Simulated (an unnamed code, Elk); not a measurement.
# Do two all-electron codes agree on CdO?

```yaml
crystal:
  lattice:
    - [0.00000, 2.36099, 2.36099]
    - [2.36099, 0.00000, 2.36099]
    - [2.36099, 2.36099, 0.00000]
  atoms:
    - { symbol: Cd, position: [0.00000, 0.00000, 0.00000] }
    - { symbol: O, position: [0.50000, 0.50000, 0.50000] }
```

Atoms are numbered in the order listed.

Conventional cell: a = 4.722 Å, b = 4.722 Å, c = 4.722 Å, α = 90.00°, β = 90.00°, γ = 90.00°. Cd (atom 1) is surrounded by 6 O at 2.36 Å. Around O (atom 2) lie 6 Cd at 2.36 Å.

Structure from Materials Project entry mp-1132 (possibly hypothetical), not relaxed further.

Levels of theory: DFT, PBE, all-electron LAPW, scalar-relativistic (unnamed code); DFT, PBE, all-electron APW+lo, Dirac cores, scalar-relativistic bands (Elk 11.2.3 with local patches).

For LAPW: a Γ-centred 13×13×13 k mesh, Fermi–Dirac smearing of 0.05 eV, basis error target 0.25 meV/atom, no spin polarisation. Elk uses a Γ-centred 11×11×11 k mesh, Fermi–Dirac smearing of 0.0544 eV, R·Kmax = 8 on the mean sphere radius, lmax = 10.

Levels are in eV from the Fermi level of each run, named by the unnamed code's filling and matched by band index.

(1) Give the gap or its absence and band levels at some symmetry points as each program finds them.

(2) How closely do the listed levels (all under 8 eV) agree, and where least?

## Answers

(1) Gap: none: bands cross the Fermi level, a metal.
```json
{"quantity": "third level below zero at X (0.500, 0.000, 0.500)", "unnamed code": "-4.377", "Elk": "-4.408", "difference": "-0.031"}
{"quantity": "highest filled level at X (0.500, 0.000, 0.500)", "unnamed code": "-2.412", "Elk": "-2.444", "difference": "-0.032"}
{"quantity": "lowest empty level at X (0.500, 0.000, 0.500)", "unnamed code": "3.685", "Elk": "3.669", "difference": "-0.016"}
{"quantity": "third level below zero at K (0.375, 0.375, 0.750)", "unnamed code": "-3.486", "Elk": "-3.514", "difference": "-0.028"}
{"quantity": "highest filled level at K (0.375, 0.375, 0.750)", "unnamed code": "-1.397", "Elk": "-1.426", "difference": "-0.029"}
{"quantity": "lowest empty level at K (0.375, 0.375, 0.750)", "unnamed code": "5.211", "Elk": "5.196", "difference": "-0.015"}
{"quantity": "third level below zero at U (0.625, 0.250, 0.625)", "unnamed code": "-3.486", "Elk": "-3.514", "difference": "-0.028"}
{"quantity": "highest filled level at U (0.625, 0.250, 0.625)", "unnamed code": "-1.397", "Elk": "-1.426", "difference": "-0.029"}
{"quantity": "lowest empty level at U (0.625, 0.250, 0.625)", "unnamed code": "5.211", "Elk": "5.196", "difference": "-0.015"}
```

(2) On average within 25 meV; the largest difference is 32 meV, for the highest filled level at X (0.500, 0.000, 0.500). Mesh, smearing or basis can differ between the runs, so the differences give a measure of numerical error and don't rank the programs.

Wall times with 2 atoms in the input: unnamed code, 27 s, on one thread (processor not recorded). The unnamed code was a development build.
